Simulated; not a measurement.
# TaRu (P1): convergence with scf convergence dr2 threshold

Aim: find how far scf convergence dr2 threshold must go before the results for TaRu settle, at PBEsol. This setting moves, with any that are tied to it; all else stays.

All numbers are computed with an electronic-structure code; they aren't measurements. Logs are shortened: lines on timing, memory, paths and dates and some standing lists are left out, and cuts for length are marked.

## (1) The cell of the first run

The typed cell holds 2 atoms: a = 2.867 Å, b = 2.867 Å, c = 4.162 Å, α = 90.00°, β = 90.00°, γ = 109.53°.

The cell comes from a database or a generator and needn't be the stable form of this composition.

The cell isn't the ideal one: atoms moved at random, drawn with an rms of 0.05 Å.

## (2) With scf convergence dr2 threshold 0.01

input.yaml

```yaml
crystal:
  lattice:
    - [1.654122, -2.341613, 0.0]
    - [1.654122, 2.341613, 0.0]
    - [0.0, 0.0, 4.162423]
  atoms:
    - { symbol: Ta, position: [0.508285, 0.509398, 0.495954] }
    - { symbol: Ru, position: [0.010428, -0.022121, -0.013838] }
hamiltonian:
  xc: pbesol
  pseudopotentials: { kind: paw }
kpoints:
  mp_grid: { grid: [7, 7, 5] }
scf:
  occupations: { method: cold, width: 0.05 }
  convergence: { dr2_threshold: 0.01 }
output:
  forces: true
  stress: true
  eigenvalues: true
```

Potentials or basis: built-in PAW.

On the command line:

```console
dft run input.yaml --threads 2 --pin off --max-ram 5632MiB --backend cpu --events-out ev --progress --plain --runs-dir out
```

What it wrote:

```text
Warning: scf.convergence.dr2_threshold = 1e-2 eV is looser than this run's default, which is 1e-7 eV or tighter. The error in the forces grows as the threshold's square root, so leave the key out unless less accurate forces are enough
Warning: output.stress: scf.convergence.dr2_threshold = 1e-2 eV is looser than the 2e-10 eV advised for a printed stress (1e-10 eV for each atom of the cell: 2). What an SCF threshold leaves in a stress goes as its square root, and in the free energy as the threshold itself, and one threshold admits the most on a small cell: of the crystals measured, under no hybrid functional and no lock of the moments, on runs that ended without the residual-converged pass, on stresses that held no estimate of that error, the worst erred by over 100 MPa in a component at 1e-7 eV an atom and by under 5 at 1e-10. Set scf.convergence.dr2_threshold to 2e-10 eV or tighter. The threshold is an SCF's pass mark: one that does not reach it within its budget of iterations ends unconverged, or closes short of it on a stop that the run arms, and scf.convergence.dr2_threshold's page says what that costs each kind of run
Warning: RAYON_NUM_THREADS=2 ignored (pool sized by the plan → 2); use --threads N
Engine: dft, x86_64-unknown-linux-gnu
Pseudopotentials: kind: paw
Pseudopotential: Ta, paw, valence charge 13, recommended cutoff 420 eV (normal), Ta.paw
Pseudopotential: Ru, paw, valence charge 16, recommended cutoff 420 eV (normal), Ru.paw
Functional definition: PBEsol
  exchange = pbesol_x
  correlation = pbesol_c
Crystal: 2 atoms, lattice volume = 32.245 Å³
Basis set: ecut = 420 eV, 627 PW (Γ), exchange–correlation on 40×40×60 points (8 copies of the dense FFT grid, shifted against one another)
Bands: 19, of which v1, the nominal top of the filled ones, is band 15 counted from 1 (14 counted from 0)
Symmetry: 1 space group operations
Space group: P1 (ITA 1), of the structure as read, at distance tolerance 3.2e-5 Å
k-points: 123 of 245 (time reversal used)
Non-local potential: Ta, projectors of the file, l = 0: 3, l = 1: 2, l = 2: 2, l = 3: 1
Non-local potential: Ru, projectors of the file, l = 0: 3, l = 1: 2, l = 2: 2, l = 3: 1
PAW form: soft (Blöchl's): semilocal exchange-correlation on the pseudo side does not see the compensation charge
PAW frozen core: Ta, regenerated for the run's functional, and the local potential with it (the file was generated under x = pbe(κ = 0.804, μ = 0.2195149727645171), c = pbe(β = 0.06672455060314922))
PAW frozen core: Ru, regenerated for the run's functional, and the local potential with it (the file was generated under x = pbe(κ = 0.804, μ = 0.2195149727645171), c = pbe(β = 0.06672455060314922))
PAW one-centre angular grid: Ta, 590 points (default); XC on 64 Gauss nodes
PAW one-centre angular grid: Ru, 590 points (default); XC on 64 Gauss nodes
Initial density: superposition of atomic densities (neutral atoms: chi_scale 0, normalization atom), corrected by the library's trained network
Initial wavefunctions: pseudopotential atomic-orbital guess
Functional: x = pbesol(κ = 0.804, μ = 0.12345679012345678), c = pbesol(β = 0.046)
SCF iter   1: F=—  HF=-15623.160241 eV  |F-HF|=—  |Δ(HF+E_count)|=         —  Δρ=1.65e-2  dr2=1.53e-1  ethr=1.77e-3  ⟨swp⟩=5.6  Hψ=10064  notcnv=0
preconditioner: auto → none  [metal: Δε(μ)=0.008 eV  Ē_g=5.444 eV  σ=0.050 eV  W_gap=0.11  n_scr=6 (ndim 8)  ℏωp=23.6 eV  f_vac=0.000  D(μ)=3.91/eV (n_scr^D=50)  sad-step TF]
SCF iter   2: F=—  HF=-15623.153601 eV  |F-HF|=—  |Δ(HF+E_count)|=   6.64e-3  S|Δr|=    0.00e0  Δρ=1.10e-2  dr2=8.26e-2  ethr=5.28e-4  ⟨swp⟩=1.2  Hψ=3349  notcnv=0
SCF iter   3: F=-15623.142981 eV  HF=-15623.145868 eV  |F-HF|=2.89e-3  |Δ(HF+E_count)|=   7.73e-3  S|Δr|=    0.00e0  Δρ=2.96e-3  dr2=3.32e-3  ethr=3.45e-5  ⟨swp⟩=5.9  Hψ=12384  notcnv=0
SCF 1 converged in 3 iterations: F = -15623.142981 eV  dr2 = 3.32e-3
SCF converged after 3 iterations
Stability not checked: this state was not tested for a lower state beside it, because cold or Methfessel-Paxton smearing, or corrected tetrahedra, fill the levels in a way that the test cannot read (fill_not_monotonic; see scf.lower_state_search)
Free energy (F): -15623.142981 eV
Harris-Foulkes:  -15623.145868 eV  (|F-HF|=2.89e-3)
Internal energy: -15623.142790 eV  (E = F + TS)
E sigma→0 (E₀):  -15623.142917 eV
Entropy (-TS):   -0.000190 eV (-0.095 meV/atom)
Fermi energy:    20.400383 eV
--- Per-component energies (eV) ---
  E_band       = -188.685549
  E_kinetic    = 878.908537
  E_local      = -1973.674474  (includes V_loc(G=0)·N_el)
  E_nonlocal   = 361.955537
  E_hartree    = 660.901304
  E_xc         = -405.928799
  E_vxc        = -441.770808  (∫ρ·V_xc dr)
  E_paw        = -11671.903073  (= ΣΔE_a)
  E_vpaw       = -337.579893  (= ΣTr[D̂ρ^β])
  E_aug_tail   = -0.000052  (compensation charges beyond the density's cutoff)
  E_ewald      = -3473.868713
  E_core_change = 0.466942  (= ΣΔE_core)
  E_smearing   = -0.000190  (= −TS)
  E_closure    = -0.000000  (closes the sum)
  Σ components = -15623.142981   (vs F -15623.142981, Δ=0.00e0)
--- Forces (eV/Å), atoms counted from 1 ---
  atom   1  Ta    -0.23663403    -0.26728915    -0.36660284
  atom   2  Ru     0.23231844     0.26725189     0.35348686
  max |Σ_I F_I| component: 1.31e-2 eV/Å
--- Stress (GPa, compression-positive) ---
       -6.165344      -0.190832       0.126803
       -0.190962      -8.684630       0.207345
        0.126902       0.207555      -9.448262
  P = ⅓ Tr σ = -8.0994 GPa (-80.994 kbar)
--- Band table (eV; the first three rows and the last of 123) ---
  k-point 0: bands = ["-52.1669", "-47.4606", "-22.3032", "-22.0664", "-21.9305", "-14.0308", "-13.6159", "-13.4545", "12.1769", "14.9527", "16.7697", "17.7629", "18.8105", "20.0522", "20.0745", "21.3704", "22.8751", "23.8893", "24.0941"]
  k-point 1: bands = ["-52.1663", "-47.4617", "-22.2929", "-22.0650", "-21.9304", "-14.0595", "-13.6221", "-13.4542", "12.6659", "15.1470", "16.9316", "18.1829", "18.9526", "19.7267", "20.0265", "20.3862", "22.2245", "23.5367", "23.9395"]
  k-point 2: bands = ["-52.1654", "-47.4634", "-22.2761", "-22.0628", "-21.9303", "-14.1059", "-13.6322", "-13.4538", "13.8445", "15.2985", "17.2986", "18.7165", "18.9383", "19.3291", "19.5352", "19.9307", "20.8649", "23.0512", "23.2104"]
  k-point 122: bands = ["-52.1339", "-47.4025", "-22.2886", "-22.2439", "-22.0484", "-14.2974", "-13.9726", "-13.6829", "15.5697", "16.2927", "17.1534", "17.4252", "17.9958", "19.0020", "20.3527", "21.5772", "22.7906", "23.8362", "25.5047"]
```

Wall time 1.6 s (2 threads of Intel Xeon 6975P-C (Granite Rapids), shared host); peak memory 0.4 GiB.

Results:

| Quantity | Value |
| --- | --- |
| Free energy | -15623.1430 eV |
| Pressure | -8.1 GPa |
| Largest force | 0.512 eV/Å |
| Band gap on the k mesh | none (metal or under the smearing width) |

## (3) With scf convergence dr2 threshold 0.001

Edit input.yaml of step 2 so:

```diff
@@ -15,3 +15,3 @@
   occupations: { method: cold, width: 0.05 }
-  convergence: { dr2_threshold: 0.01 }
+  convergence: { dr2_threshold: 0.001 }
 output:
```

Potentials or basis: built-in PAW.

On the command line:

```console
dft run input.yaml --threads 2 --pin off --max-ram 5632MiB --backend cpu --events-out ev --progress --plain --runs-dir out
```

Wall time 1.5 s (2 threads of Intel Xeon 6975P-C (Granite Rapids), shared host); peak memory 0.43 GiB.

Results:

* Free energy: -15623.1454 eV
* Pressure: -8.1 GPa
* Largest force: 0.502 eV/Å
* Band gap on the k mesh: none (metal or under the smearing width)

## (4) With scf convergence dr2 threshold 0.0001

Edit input.yaml of step 3 so:

```diff
@@ -15,3 +15,3 @@
   occupations: { method: cold, width: 0.05 }
-  convergence: { dr2_threshold: 0.001 }
+  convergence: { dr2_threshold: 0.0001 }
 output:
```

On the command line:

```console
dft run input.yaml --threads 2 --pin off --max-ram 5632MiB --backend cpu --events-out ev --progress --plain --runs-dir out
```

Wall time 1.6 s (2 threads of Intel Xeon 6975P-C (Granite Rapids), shared host); peak memory 0.43 GiB.

Results:

```
Free energy            : -15623.1454 eV
Pressure               : -8.1 GPa
Largest force          : 0.510 eV/Å
Band gap on the k mesh : none (metal or under the smearing width)
```

## (5) With scf convergence dr2 threshold 1e-05

Edit input.yaml of step 4 so:

```diff
@@ -15,3 +15,3 @@
   occupations: { method: cold, width: 0.05 }
-  convergence: { dr2_threshold: 0.0001 }
+  convergence: { dr2_threshold: 1.0e-05 }
 output:
```

On the command line:

```console
dft run input.yaml --threads 2 --pin off --max-ram 5632MiB --backend cpu --events-out ev --progress --plain --runs-dir out
```

Wall time 1.7 s (2 threads of Intel Xeon 6975P-C (Granite Rapids), shared host); peak memory 0.43 GiB.

Results:

| Item | Value |
| --- | --- |
| Free energy | -15623.1455 eV |
| Pressure | -8.0 GPa |
| Largest force | 0.502 eV/Å |
| Band gap on the k mesh | none (metal or under the smearing width) |

## (6) With scf convergence dr2 threshold 1e-06

Edit input.yaml of step 5 so:

```diff
@@ -15,3 +15,3 @@
   occupations: { method: cold, width: 0.05 }
-  convergence: { dr2_threshold: 1.0e-05 }
+  convergence: { dr2_threshold: 1.0e-06 }
 output:
```

Potentials or basis: built-in PAW.

On the command line:

```console
dft run input.yaml --threads 2 --pin off --max-ram 5632MiB --backend cpu --events-out ev --progress --plain --runs-dir out
```

It took 1.7 s on 2 threads of Intel Xeon 6975P-C (Granite Rapids), shared host; peak memory 0.4 GiB.

The run converged. Its results:

```yaml
Free_energy: -15623.1455 eV
Pressure: -8.0 GPa
Largest_force: 0.502 eV/Å
Band_gap_on_the_k_mesh: none (metal or under the smearing width)
```

## (7) With scf convergence dr2 threshold 1e-07

Edit input.yaml of step 6 so:

```diff
@@ -15,3 +15,3 @@
   occupations: { method: cold, width: 0.05 }
-  convergence: { dr2_threshold: 1.0e-06 }
+  convergence: { dr2_threshold: 1.0e-07 }
 output:
```

On the command line:

```console
dft run input.yaml --threads 2 --pin off --max-ram 5632MiB --backend cpu --events-out ev --progress --plain --runs-dir out
```

Wall time 1.7 s (2 threads of Intel Xeon 6975P-C (Granite Rapids), shared host); peak memory 0.43 GiB.

It converged, with:

| Item | Value |
| --- | --- |
| Free energy | -15623.1455 eV |
| Pressure | -8.0 GPa |
| Largest force | 0.502 eV/Å |
| Band gap on the k mesh | none (metal or under the smearing width) |

## (8) With scf convergence dr2 threshold 1e-09

Edit input.yaml of step 7 so:

```diff
@@ -15,3 +15,3 @@
   occupations: { method: cold, width: 0.05 }
-  convergence: { dr2_threshold: 1.0e-07 }
+  convergence: { dr2_threshold: 1.0e-09 }
 output:
```

On the command line:

```console
dft run input.yaml --threads 2 --pin off --max-ram 5632MiB --backend cpu --events-out ev --progress --plain --runs-dir out
```

It took 1.8 s on 2 threads of Intel Xeon 6975P-C (Granite Rapids), shared host; peak memory 0.43 GiB.

The run converged. Its results:

```yaml
Free_energy: -15623.1455 eV
Pressure: -8.0 GPa
Largest_force: 0.502 eV/Å
Band_gap_on_the_k_mesh: none (metal or under the smearing width)
```

## (9) With scf convergence dr2 threshold 1e-11

Edit input.yaml of step 8 so:

```diff
@@ -15,3 +15,3 @@
   occupations: { method: cold, width: 0.05 }
-  convergence: { dr2_threshold: 1.0e-09 }
+  convergence: { dr2_threshold: 1.0e-11 }
 output:
```

Potentials or basis: built-in PAW.

On the command line:

```console
dft run input.yaml --threads 2 --pin off --max-ram 5632MiB --backend cpu --events-out ev --progress --plain --runs-dir out
```

Wall time 1.9 s (2 threads of Intel Xeon 6975P-C (Granite Rapids), shared host); peak memory 0.44 GiB.

Results (log left out):

```
Free energy            : -15623.1455 eV
Pressure               : -8.0 GPa
Largest force          : 0.502 eV/Å
Band gap on the k mesh : none (metal or under the smearing width)
```

## (10) Result

```
scf convergence dr2 threshold  energy less the tightest run, at zero smearing (meV/atom)  pressure (GPa)  largest force (eV/Å)  SCF cycles  CPU time (s)  peak memory (GiB)
                         0.01                                                       1.22           -8.10                 0.512           3             3                0.4
                        0.001                                                       0.03           -8.06                 0.502           4           2.9               0.43
                       0.0001                                                       0.01           -8.06                 0.510           5           3.1               0.43
                        1e-05                                                       0.00           -8.05                 0.502           6           3.2               0.43
                        1e-06                                                       0.00           -8.05                 0.502           7           3.2                0.4
                        1e-07                                                       0.00           -8.05                 0.502           8           3.1               0.43
                        1e-09                                                       0.00           -8.05                 0.502           9           3.4               0.43
                        1e-11                                                       0.00           -8.05                 0.502          10           3.7               0.44
```

Against the tightest run, the energy stays within 1 meV/atom from 0.001 on; the pressure stays within 0.1 GPa from 0.01 on; the largest force stays within 0.005 eV/Å from 1e-05 on. The tightest run that finished is the yardstick and may itself not be fully converged.

Caveats: the PAW data sets come from PBE, with cores solved anew for the run's functional, which leaves a small shift of forces and pressure.
